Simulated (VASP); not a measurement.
Write the native input for VASP 6.6.1 that does the following.

| Quantity | Value |
| --- | --- |
| Task | single point |
| Functional | PBE |
| Potentials or basis | VASP PAW PBE potentials, release 64 (Hf_sv_GW, H_GW) |
| Cutoff | 500 eV |
| k mesh | 4 × 4 × 4 |
| Occupations | gaussian, width 0.02 eV |
| Spin | no spin polarisation |
| Further INCAR settings | ALGO = Normal; EDIFF = 1e-06 |

The structure of HfH2 lies in POSCAR:

```
HfH2
1.0
   -1.7390000000      1.7390000000      2.1805000000
    1.7390000000     -1.7390000000      2.1805000000
    1.7390000000      1.7390000000     -2.1805000000
Hf H
1 2
Direct
    0.0000000000      0.0000000000      0.0000000000
    0.2500000000      0.7500000000      0.5000000000
    0.7500000000      0.2500000000      0.5000000000
```

These files were run (other wordings do the same):

INCAR

```
SYSTEM = HfH2
ALGO     = Normal         ! electronic algorithm
EDIFF    = 1E-6           ! SCF threshold, eV
ENCUT    = 500            ! plane-wave cutoff, eV
GGA      = PE             ! functional
ISIF     = 2              ! what is computed and relaxed
ISMEAR   = 0              ! smearing method
LASPH    = .True.         ! aspherical terms in the spheres
LCHARG   = .False.        ! write CHGCAR
LREAL    = .False.        ! projectors in reciprocal space
LWAVE    = .False.        ! write WAVECAR
NELM     = 100            ! most SCF steps
PREC     = Accurate       ! precision mode
SIGMA    = 0.02           ! smearing width, eV
```

KPOINTS

```
k-points
0
Gamma
  4 4 4
  0 0 0
```

Potentials or basis: VASP PAW PBE potentials, release 64 (Hf_sv_GW, H_GW).

Command:

```bash
$ cat potpaw_PBE.64/Hf_sv_GW/POTCAR potpaw_PBE.64/H_GW/POTCAR > POTCAR
$ mpirun -np 1 vasp_std > vasp.out
```

It gave:

```yaml
Pressure: -1.6 GPa
Band_gap_on_the_k_mesh: none (metal or under the smearing width)
```

Caveat: the k mesh is coarse (spacing up to 0.64 Å⁻¹), so the values aren't converged.

Run time: 8.9 s on 1 thread of Intel(R) Xeon(R) Platinum 8488C (Sapphire Rapids) (shared host), peak memory 0.14 GiB.
